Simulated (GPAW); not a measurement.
Set up this calculation in GPAW 26.7.0, as an ASE script.

- Task: relaxation of cell and atoms
- Functional: PW91
- Potentials or basis: PAW data sets generated in the run's folder for this functional
- Cutoff: 600 eV
- Basis: pw
- k mesh: 8 × 8 × 5
- Occupations: fermi-dirac, width 0.05 eV
- Spin: no spin polarisation
- Maxiter: 150
- Optimizer: BFGS
- Fmax: 0.02 eV/Å
- Max steps: 40
- Convergence: density=1e-06 energy=1e-06 eigenstates=1e-10

The structure of Os lies in POSCAR:

```
Os
1.0
    2.7341000000      0.0000000000      0.0000000000
   -1.3670500000      2.3678000565      0.0000000000
    0.0000000000      0.0000000000      4.3197000000
Os
2
Direct
    0.6666666667      0.3333333333      0.7500000000
    0.3333333333      0.6666666667      0.2500000000
```

These files were run (other wordings do the same):

run.py

```python
from ase.filters import FrechetCellFilter
from ase.io import read, write
from ase.optimize import BFGS
from gpaw import GPAW, PW, setup_paths

setup_paths.insert(0, '.')

atoms = read('POSCAR')

calc = GPAW(mode=PW(600),
            xc='GGA_X_PW91+GGA_C_PW91',
            kpts={'size': (8, 8, 5), 'gamma': True},
            occupations={'name': 'fermi-dirac', 'width': 0.05},
            nbands=27,
            convergence={'density': 1e-06, 'energy': 1e-06, 'eigenstates': 1e-10},
            maxiter=150,
            txt='gpaw.txt')
atoms.calc = calc
opt = BFGS(FrechetCellFilter(atoms), trajectory='relax.traj', logfile='-')
done = opt.run(fmax=0.02, steps=40)
calc.write('gs.gpw')
write('result.traj', atoms)
print('Converged:', done)
print('Cell:', atoms.cell.cellpar().round(4))
print('Volume:', round(atoms.get_volume(), 4))
print(atoms.get_scaled_positions().round(5))
```

Potentials or basis: PAW data sets generated in the run's folder for this functional, pw.

Run with:

```console
$ gpaw-setup -f GGA_X_PW91+GGA_C_PW91 Os
$ OMP_NUM_THREADS=1 python run.py
```

Results of the run:

* Relaxed volume: 14.20 Å³/atom
* Relaxed cell: a = 2.749 Å, b = 2.749 Å, c = 4.342 Å, α = 90.00°, β = 90.00°, γ = 120.00°
* Space group after relaxing (to 0.05 Å): P6_3/mmc (No. 194)
* Energy gained by relaxing: 4.5 meV/atom
* Ionic steps: 3
* Pressure after relaxing: 0.0 GPa
* Band gap on the k mesh: none (metal or under the smearing width)

Caveat: the real-space grid changes only in steps as the cell moves.

Run time: 40 s on 1 thread of Arm Neoverse V2, on a shared host, peak memory 0.17 GiB.
